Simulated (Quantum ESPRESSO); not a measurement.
Crystal: Cr.

```
Cr
1.0
     1.14705   -2.46703    0.00000
     1.14705    2.46703    0.00000
     0.00000    0.00000    4.06431
Cr
2
Direct
  0.87053 0.12947 0.75000
  0.12947 0.87053 0.25000
```

This isn't the form of Cr at room conditions, which is bcc.

Program: Quantum ESPRESSO 7.5. Alike in all runs: task projected density of states; level PBEsol+U; potentials or basis GBRV 1.5 PBEsol; spin collinear, antiferromagnetic start; cell as given; k mesh 6 × 6 × 3; cutoff (eV) 612; smearing fermi-dirac 0.05 eV; the mesh is coarse, so values aren't converged.

Order these runs on this cell by their pressure, lowest first.
A. U Cr d U = 6 eV
B. U Cr d U = 2 eV
C. U Cr d U = 8 eV
D. U Cr d U = 4 eV
E. U Cr d U = 3 eV

B (11.5 GPa), E (25.6 GPa), D (84.8 GPa), A (104.5 GPa), C (116.1 GPa).

Caveats: all runs use coarse meshes; the U is typed as a test and isn't derived for this compound; the pressure on the cell as given is tens of GPa (some runs).

Runs at the PBE level aren't shown here.

Run times: 5 timed runs behind this (inputs of 2 atoms) took 75 s to 2.3 min of wall time each (median 86 s), on 2 MPI ranks of Intel Xeon at 2.5 GHz (Skylake/Cascade Lake). The hosts were shared with other jobs, which can slow a run.
